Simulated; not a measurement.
## Two inputs for IrCl₃

Cell: a computed structure from the Materials Project (it need not be an observed phase), taken as it stands.

```xyz
16
Lattice="3.5635 -4.9578 0.0000 3.5635 4.9578 0.0000 -3.5278 0.0000 10.5017" Properties=species:S:1:pos:R:3 pbc="T T T"
Ir    0.9113   -3.7173    6.1238
Ir    2.6879    3.7173    4.3779
Ir    2.6752    3.7173    0.8729
Ir    0.9240   -3.7173    9.6288
Cl    2.8984    1.2433    7.8819
Cl    2.7776   -3.8399    0.7866
Cl    0.8216    3.8399    9.7152
Cl    2.5755    1.3583    0.7751
Cl    1.0137    3.8399    6.0374
Cl   -1.0632    1.2433    7.8707
Cl    0.7007   -1.2433    2.6199
Cl    4.6623   -1.2433    2.6310
Cl    2.5855   -3.8399    4.4643
Cl    1.0236   -1.3583    9.7267
Cl    0.8116   -1.3583    6.0259
Cl    2.7875    1.3583    4.4758
```

Atoms are numbered from 1 in the order listed; like atoms form one site, named after its first atom.

Reference run. Computed with an electronic-structure code: DFT, PBE, plane waves and PAW, scalar-relativistic, 420 eV cutoff, Γ-centred 5×5×3 k-points, Fermi–Dirac smearing 0.02 eV.

(1) The input is changed as follows: `basis.ecutrho_ratio`: not typed → 8; `scf.occupations.width`: 0.02 → 0.001. What happens to V_zz (10²¹ V/m²) and η?

Results:

(1) 

| site | atom | V_zz reference | η reference | V_zz changed | η changed |
| --- | --- | --- | --- | --- | --- |
| Ir | 1 | 2.51 | 0.48 | 2.52 | 0.48 |
| Cl5 | 5 | -23.4 | 0.40 | -23.4 | 0.40 |
| Cl6 | 6 | -23.3 | 0.42 | -23.3 | 0.42 |

No V_zz moves by more than 0.01. The gap of 1.9 eV is far wider than the smearing, so the levels stay full or empty whatever the smearing's form; with a small gap this would fail. SCF iterations: 7 and 7.

On the reference run: Spin–orbit coupling is left out, which by the program's warning shifts gradients at and beside heavy atoms such as Ir by some per cent, and by up to a factor of two.

Time and hardware: of two timed runs behind this (inputs of 16 atoms), the shorter took 32 s of wall time and the longer 37 s, on one thread of Intel Xeon 6975P-C (Granite Rapids). Launch command: `dft run input.yaml --threads 1 --pin off --max-ram 2560MiB --backend cpu --events-out ev --progress --plain --runs-dir out`. The hosts were shared, so the times are rough. The program was a development build.
